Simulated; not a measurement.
# ZrO2: scans of the energy surface

This session takes ZrO2 and sets out to disturb the structure and relax it again and break the symmetry and see whether a relaxation comes back.

The COD entry's cell or inner coordinates are ideal or old and differ from later refinements, so a difference from it is no clean test against experiment.

Method: DFT r2SCAN, scalar-relativistic, plane waves, PAW.

2 further runs of the same task are left out: 2 set aside as unsound or not needed.

**1. Starting point**

The structure is cubic, space group Fm-3m (No. 225). Conventional cell: a = 5.089 Å, b = 5.089 Å, c = 5.089 Å, α = 90.00°, β = 90.00°, γ = 90.00°. Zr (site symmetry m-3m) is surrounded by 8 O at 2.20 Å. O (site symmetry -43m) has 4 Zr at 2.20 Å in its first shell of neighbours.

Coordinates:

```xyz
6
Lattice="0.0000 -2.5447 -2.5447 -2.5447 0.0000 -2.5447 2.5447 2.5447 -5.0894" Properties=species:S:1:pos:R:3 pbc="T T T"
Zr    0.0000    0.0000    0.0000
Zr    0.0000    0.0000   -5.0894
O     1.2724    1.2724   -3.8171
O    -1.2724   -1.2724   -3.8171
O     1.2724    1.2724   -6.3618
O    -1.2724   -1.2724   -6.3618
```

It is built from the cell relaxed beforehand with the same method (10.99 Å³/atom).

**2. Zero of energy**

The cell is repeated 2 times, 6 atoms in all. The reference gives a free energy of -10676.1188 eV, pressure -0.02 GPa, largest force 0.000 eV/Å and gap on the mesh 3.89 eV. It was computed beforehand with the settings of the runs below.

**3. The disturbance**

All atoms moved at random, sigma 0.1 Å a component, cell strained at random, sigma 0.1. Displacements in the unstrained cell, with the mean shift removed:

| atom | ux (Å) | uy (Å) | uz (Å) |
| --- | --- | --- | --- |
| Zr1 | -0.153 | 0.009 | -0.034 |
| Zr2 | -0.013 | -0.022 | 0.013 |
| O3 | 0.308 | -0.010 | -0.095 |
| O4 | -0.259 | 0.030 | 0.057 |
| O5 | 0.081 | -0.127 | -0.052 |
| O6 | 0.036 | 0.120 | 0.110 |

Strain (xx, yy, zz, yz, xz, xy; engineering shear): (0.0823, 0.0913, -0.0685, -0.1017, -0.0196, -0.0586).

**4. The disturbed cell, one point**

Input file input.yaml:

```yaml
crystal:
  lattice:
    - [0.0995256432, -2.6475631686, -2.2408864165]
    - [-2.7291282729, 0.2040682019, -2.3454289751]
    - [2.7292236428, 2.9612862144, -4.8950215219]
  atoms:
    - { symbol: Zr, position: [-0.0142575638, 0.0493469284, -0.0108498194] }
    - { symbol: Zr, position: [0.5038578489, 0.5002772445, 0.49530535] }
    - { symbol: O, position: [0.1674214283, 0.042630483, 0.6635922592] }
    - { symbol: O, position: [0.5851951445, 0.6985929389, 0.0968154541] }
    - { symbol: O, position: [0.4255297706, 0.3436556011, 0.8755522458] }
    - { symbol: O, position: [0.8322533715, 0.8654968042, 0.3795845103] }
basis:
  ecutwfc: 500
kpoints:
  mp_grid: { grid: [6, 6, 8] }
hamiltonian:
  xc: r2scan
scf:
  occupations: { method: gaussian, width: 0.05 }
output:
  forces: true
  stress: true
  eigenvalues: true
```

Started as:

```console
$ dft run input.yaml --threads 2 --pin off --max-ram 5120MiB --backend cpu --events-out ev --progress --plain --runs-dir out
```

The program printed (excerpt; [...] marks lines left out):

```text
Warning: RAYON_NUM_THREADS=2 ignored (pool sized by the plan → 2); use --threads N
[...]
Pseudopotentials: kind: paw
Pseudopotential: Zr, paw, valence charge 12, recommended cutoff 500 eV (meta_gga), Zr.paw
Pseudopotential: O, paw, valence charge 6, recommended cutoff 500 eV (meta_gga), O.paw
Functional definition: r2SCAN
[...]
Crystal: 6 atoms, lattice volume = 72.267 Å³
Basis set: ecut = 500 eV, 1847 PW (Γ), exchange–correlation on 108×108×192 points (64 copies of the dense FFT grid, shifted against one another)
Bands: 30, of which v1, the nominal top of the filled ones, is band 24 counted from 1 (23 counted from 0)
Symmetry: 1 space group operations
Space group: P1 (ITA 1), of the structure as read, at distance tolerance 4.2e-5 Å
[...]
SCF converged after 9 iterations
Free energy (F): -10673.003403 eV
[...]
E sigma→0 (E₀):  -10673.003403 eV
Fermi energy:    12.567300 eV
[...]
--- Forces (eV/Å), atoms counted from 1 ---
  atom   1  Zr     0.11060903    -0.23066468     0.02013062
  atom   2  Zr     0.92398394     1.69266766    -0.68030666
  atom   3  O     -2.04067889    -0.71627777     2.44298559
  atom   4  O      2.85604692     0.01833652    -0.77623250
  atom   5  O     -2.05236003     0.16498592     0.85440660
  atom   6  O      0.20243421    -0.92904235    -1.86099454
[...]
--- Stress (GPa, compression-positive) ---
      -19.820805       2.592869       1.762886
        2.592869     -26.383409       5.396104
        1.762883       5.396103      26.118190
  P = ⅓ Tr σ = -6.6953 GPa (-66.953 kbar)
--- Band table (eV; the first three rows and the last of 148) ---
[...]
```

Run time: 15 s. Hardware: 2 threads of Intel Xeon 6975P-C (Granite Rapids), shared host; peak memory 0.7 GiB.

[end of part 1 of 4]
